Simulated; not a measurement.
K2Te: input and output

input.yaml

```yaml
crystal:
  lattice:
    - [0.0, 4.055655, 4.055655]
    - [4.055655, 0.0, 4.055655]
    - [4.055655, 4.055655, 0.0]
  atoms:
    - { symbol: K, position: [0.25, 0.25, 0.25] }
    - { symbol: K, position: [0.75, 0.75, 0.75] }
    - { symbol: Te, position: [0.0, 0.0, 0.0] }
kpoints:
  mp_grid: { grid: [2, 2, 2], shift: [0, 0, 0] }
magnetization:
  spin_polarized: false
scf:
  occupations: { method: fermi_dirac, width: 0.0164 }
hamiltonian:
  pseudopotentials: { kind: paw }
  xc: hse06
basis:
  ecutwfc: 420
  fft_grid_basis: typed
output:
  forces: true
  stress: true
  eigenvalues: true
  bader: true
  populations: true
  elf: true
  write_potential: true
  volumetric_format: npy
  dos:
    e_range: [-12, 8]
    de: 0.05
    projected: { site_lists: { K: [K], Te: [Te] } }
    method: { smearing: { sigma: 0.1, scheme: gaussian } }
```

Output (shortened):

```
SCF iter   1: F=—  Δρ=1.27e-3  dr2=7.34e-3
SCF iter   2: F=-10058.4967 eV  Δρ=4.47e-4  dr2=3.01e-4
SCF iter   1: F=—  Δρ=2.12e-3  dr2=6.14e-3
SCF iter   2: F=—  Δρ=1.03e-3  dr2=1.03e-3
SCF iter   3: F=—  Δρ=4.45e-4  dr2=2.57e-4
SCF iter   4: F=—  Δρ=7.76e-5  dr2=9.81e-6
SCF iter   5: F=-10064.9631 eV  Δρ=2.32e-5  dr2=9.04e-7
hybrid outer 1: dexx = +4.034e-3 eV, tail = 4.88e-5 eV
SCF iter   1: F=—  Δρ=2.83e-5  dr2=9.82e-7
SCF iter   2: F=—  Δρ=1.01e-5  dr2=6.78e-8
SCF iter   3: F=-10064.9632 eV  Δρ=2.13e-6  dr2=8.35e-9  defer=1
hybrid outer 2: dexx = +1.135e-7 eV, tail = 2.35e-8 eV, Δε = 1.98e-3 eV (about 1.08e-4 eV left of the loop's levels)
Free energy (F): -10064.9632 eV
Frozen-core exchange: fock
Harris-Foulkes:  -10064.9632 eV  (|F-HF|=2.55e-9)
Internal energy: -10064.9632 eV  (E = F + TS)
E sigma→0 (E₀):  -10064.9632 eV
Fermi energy:    3.7073 eV
--- Stress (GPa, compression-positive) ---
        0.5815       0.0000       0.0000
        0.0000       0.5815       0.0000
        0.0000       0.0000       0.5815
  P = ⅓ Tr σ = 0.5815 GPa (5.815 kbar)
--- Löwdin populations: 3 sites ---
  site symbol       q [e]
     0      K      8.3151
     1      K      8.3151
     2     Te     17.2489
  spilling = 0.0036 (of n_electrons = 34.0000)
--- Bader charges: 3 sites ---
  site symbol  charge [e]  shift [e]
     0      K      0.7818     0.0000
     1      K      0.7818     0.0000
     2     Te     -1.5635     0.0000
```

Absolute energies hang on the potentials; compare differences alone.

Origin: a database entry at a rescaled volume. Caveats: the exchange threshold is loose for a stress; the SCF threshold is loose for a stress; hybrid functional on a coarse k mesh.

Cost: the run behind this (3 atoms in its input) needed 12 s of wall time on 2 threads (processor not recorded). The program was a development build.
